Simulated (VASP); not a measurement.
The system is SiO2.

```
CELL_PARAMETERS angstrom
4.23317 0.00000 0.00000
0.00000 4.23317 0.00000
0.00000 0.00000 2.69349
ATOMIC_POSITIONS crystal
Si 0.00000 0.00000 0.00000
Si 0.50000 0.50000 0.50000
O 0.80684 0.19316 0.50000
O 0.30684 0.30684 0.00000
O 0.19316 0.80684 0.50000
O 0.69316 0.69316 0.00000
```

The cell comes from a database or a generator and needn't be the stable form of this composition.

Base run:

```yaml
Program: VASP 6.6.1
Functional: r2SCAN
Potentials_or_basis: VASP PAW PBE potentials, release 64 (Si, O)
Cutoff: 520 eV
k_mesh: 6 × 6 × 10
Occupations: gaussian, width 0.02 eV
Spin: no spin polarisation
```

Its results: band gap on the k mesh 5.96 eV, direct.

Q: The run is repeated on the same cell with these changes: functional from r2SCAN to TB-mBJ. What comes out?

A: Band gap on the k mesh 6.49 eV, direct.

Wall-clock times with 6 atoms in the input: TB-mBJ band structure, 49 s; r2SCAN band structure, 64 s. They ran on 2 MPI ranks of Intel Xeon 6975P-C (Granite Rapids). Each time covers all that its run computed. The hosts were shared, so the times are rough.
